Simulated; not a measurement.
All numbers below come from DFT r2SCAN, scalar-relativistic, plane waves, PAW. All cells share a 500 eV cutoff and Γ-centred k meshes spaced at most 0.3 Å⁻¹ (0.19 for metals, 2π included).

All energies are static (0 K, no zero-point motion). Larger cells and other orderings weren't all tried, so the list isn't exhaustive. For metals, differences of a few meV/atom aren't resolved. No run is spin-polarised.

14 distinct structures were compared, and only named types are asked about.

Which is lower for Mg, the bcc or the beta-tin structure, and by how much?

The bcc structure, by 292 meV/atom. It takes 22.5 Å³/atom against 25.0.

Which is lower for Mg, the beta-tungsten (A15) or the beta-tin structure, and by how much?

The beta-tungsten (A15) structure, by 269 meV/atom. It takes 23.1 Å³/atom against 25.0.

Which is lower for Mg, the simple hexagonal or the omega structure, and by how much?

The omega structure, by 213 meV/atom. It takes 22.8 Å³/atom against 25.0.

Timing: 28 of the runs behind this (r2SCAN cell relaxation) needed 7.7 s to 15 min of wall time each (median 39 s), on 1 to 8 threads of various AMD EPYC, Arm Neoverse and Intel Xeon processors (where recorded). Some hosts were shared, and the program was a development build.
